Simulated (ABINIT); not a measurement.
Runs of ABINIT 10.8.3 (patched build) on TaC. Symmetry: Fm-3m, No. 225, cubic system. The conventional cell has a = 4.446 Å, b = 4.446 Å, c = 4.446 Å, α = 90.00°, β = 90.00°, γ = 90.00°. Ta (site symmetry m-3m) has 6 C at 2.22 Å as nearest neighbours. C (site symmetry m-3m) is surrounded by 6 Ta at 2.22 Å. 

| task | level | potentials or basis | spin | k mesh | cutoff (eV) | fine-grid cutoff | gap on the mesh (eV) | pressure (GPa) | V0 of scaled cells (Å³/atom) | B0 (GPa) |
| --- | --- | --- | --- | --- | --- | --- | --- | --- | --- | --- |
| equation of state | PBE+D3 | JTH PAW PBE v2.0 | off | 10 × 10 × 10 | 544 | 1088.46 eV | - | - | (b) | (c) |
| band structure | HCTH407 | JTH PAW PBE v2.0 | off | 10 × 10 × 10 | 544 | 1088.46 eV | none | -4.8 | - | - |
| equation of state | PW91 | JTH PAW PBE v2.0 | off | 10 × 10 × 10 | 544 | 1088.46 eV | - | - | 11.21 | 321 |
| band structure | BP86 | JTH PAW PBE v2.0 | SOC, no magnetisation | 10 × 10 × 10 | 544 | 1088.46 eV | none | 8.2 | - | - |
| equation of state | LDA | JTH PAW LDA v2.0 | off | 10 × 10 × 10 | 544 | 1088.46 eV | - | - | 10.73 | 358 |
| single point | r2SCAN | JTH PAW PBE v2.0 | off | 13 × 13 × 13 | 653 | 1251.72 eV | none | 5.6 | - | - |
| equation of state | revPBE+D3(BJ) | JTH PAW PBE v2.0 | off | 10 × 10 × 10 | 544 | 1088.46 eV | - | - | 10.88 | 345 |
| equation of state | revPBE+D3 | JTH PAW PBE v2.0 | off | 10 × 10 × 10 | 544 | 1088.46 eV | - | - | (a) | 340 |
| band structure | r2SCAN | JTH PAW PBE v2.0 | off | 10 × 10 × 10 | 653 | 1251.72 eV | none | 5.5 | - | - |
| equation of state | LDA | JTH PAW LDA v2.0 | off | 10 × 10 × 10 | 408 | 816.342 eV | - | - | 10.73 | (d) |
| band structure | rPW86PBE | JTH PAW PBE v2.0 | SOC, no magnetisation | 10 × 10 × 10 | 544 | 1088.46 eV | none | 16.4 | - | - |
| equation of state | WC | JTH PAW PBE v2.0 | off | 10 × 10 × 10 | 544 | 1088.46 eV | - | - | 10.99 | 341 |

Alike in all rows: cell as given; smearing fermi-dirac 0.05 eV.

Fill in the values left out.

(a) 10.95; (b) 11.02; (c) 337; (d) 362.

Caveats: the PAW data sets were made with another functional, which shifts forces and pressure a little (some runs); pressures at fixed basis lie under the slope of the energies (some runs); spin-orbit coupling is left out, which moves the levels of the heavy elements (some runs); so large a pressure means that the cell lies far from this level's equilibrium, or that cutoff or potentials fall short (some runs); the potentials were made for another functional, which shifts forces and pressure (some runs).

A k mesh can miss the band edges, and rows without SOC leave out spin-orbit coupling on Ta.

A gap of «none» marks a metal or a gap under the smearing width.

Run times: 12 timed runs behind this (inputs of 2 atoms) took 44 s to 3.5 min of wall time each (median 75 s), on one thread of Arm Neoverse V1. Of these: HCTH407 band structure, 44 s; WC equation of state, 73 s; revPBE+D3(BJ) equation of state, 75 s; PW91 equation of state, 95 s; rPW86PBE band structure with spin-orbit coupling, 2.8 min; BP86 band structure with spin-orbit coupling, 3.5 min. Launch command: `abinit run.abi > log 2>&1`. The times give a sense of scale, and aren't a controlled comparison. The hosts were shared with other jobs, which can slow a run.
